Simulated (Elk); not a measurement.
## Polar Kerr spectrum of CrB2 (P6/mmm)

```
Cr B
1.0
     2.97000    0.00000    0.00000
    -1.48500    2.57210    0.00000
     0.00000    0.00000    3.07000
Cr B
1 2
Direct
  0.00000 0.00000 0.00000
  0.33333 0.66667 0.50000
  0.66667 0.33333 0.50000
```

Geometry: a structure as deposited in COD; nothing is relaxed.

Functional, mesh and filling: LDA, 11×11×10 k mesh, Fermi–Dirac smearing of 0.03 eV. Elk is version 11.2.3 with local patches, all-electron APW+lo. Site moments are integrated in spheres about the atoms. Seed fields start moments on Cr1↑.

Spin–orbit coupling is on, with moments along z. The ground state is converged again, to looser thresholds, on a 17×17×14 mesh, where the moments are read and the optical conductivity of independent particles is summed with a Lorentzian width of 0.3 eV and a Drude term of the same width. θ + iε = −σxy/(σxx √(1 + 4πiσxx/ω)) for light along z, polarised along x, and the spin magnetisation along +z, which has the majority spins' angular momentum along −z.

| ħω (eV) | rotation θ (°) | ellipticity ε (°) | Re σxx (10¹⁵ s⁻¹) | ω Im σxy (10³⁰ s⁻²) |
| --- | --- | --- | --- | --- |
| 0.30 | +0.007 | +0.004 | 7.88 | -0.008 |
| 0.50 | +0.016 | +0.017 | 5.94 | -0.015 |
| 0.70 | +0.008 | +0.035 | 5.18 | -0.009 |
| 0.90 | +0.003 | +0.037 | 4.87 | -0.006 |
| 1.10 | +0.013 | +0.054 | 4.51 | -0.014 |
| 1.30 | +0.005 | +0.092 | 3.97 | -0.005 |
| 1.50 | -0.040 | +0.137 | 3.51 | +0.023 |
| 1.70 | -0.138 | +0.121 | 3.33 | +0.073 |
| 1.90 | -0.157 | +0.021 | 3.25 | +0.091 |
| 2.10 | -0.102 | -0.004 | 3.28 | +0.060 |
| 2.29 | -0.076 | +0.016 | 3.37 | +0.036 |
| 2.49 | -0.130 | +0.056 | 3.41 | +0.043 |
| 2.69 | -0.171 | -0.022 | 3.42 | +0.101 |
| 2.89 | -0.133 | -0.074 | 3.60 | +0.120 |
| 3.09 | -0.093 | -0.082 | 3.93 | +0.126 |
| 3.29 | -0.068 | -0.083 | 4.09 | +0.124 |
| 3.49 | -0.037 | -0.072 | 4.13 | +0.098 |
| 3.69 | -0.036 | -0.050 | 4.20 | +0.080 |
| 3.89 | -0.019 | -0.049 | 4.32 | +0.072 |
| 4.09 | -0.016 | -0.006 | 4.45 | +0.019 |
| 4.29 | -0.057 | +0.007 | 4.59 | +0.031 |
| 4.49 | -0.078 | -0.014 | 4.75 | +0.081 |
| 4.69 | -0.084 | -0.026 | 4.98 | +0.114 |
| 4.89 | -0.093 | -0.048 | 5.26 | +0.180 |
| 5.09 | -0.085 | -0.079 | 5.44 | +0.249 |
| 5.29 | -0.052 | -0.095 | 5.45 | +0.243 |
| 5.49 | -0.028 | -0.090 | 5.32 | +0.198 |
| 5.69 | -0.003 | -0.075 | 5.32 | +0.145 |
| 5.89 | -0.006 | -0.046 | 5.35 | +0.097 |
| 6.09 | -0.021 | -0.051 | 5.31 | +0.128 |
| 6.29 | -0.006 | -0.053 | 5.33 | +0.119 |
| 6.49 | -0.006 | -0.037 | 5.46 | +0.092 |
| 6.68 | -0.014 | -0.036 | 5.71 | +0.110 |
| 6.88 | -0.012 | -0.039 | 6.23 | +0.137 |

Problem. What spin and orbital moments go with this spectrum?

Solution. Site moments (μB): Cr1 0.76, B2 0.00, B3 0.00. Cell moment 0.82 μB. Orbital moments in the spheres (μB, signed like the spin moments): Cr1 -0.009, B2 0.000, B3 0.000.

Elk makes no search for lower states. An unnamed-code run of the same cell ends with similar spin moments, but no second code checked the orbital moments or the optical spectrum, which moves with the basis, the empty states and the mesh. The magnetic state is the one that this cell and start allow. It needn't be the compound's measured order, which may need a larger cell or be absent.

Time and hardware: the Elk run behind this (3 atoms in its input) took 9.6 min of wall time on 2 threads of Arm Neoverse V2. The command was `OMP_NUM_THREADS=2 elk`. The host was shared with other jobs.
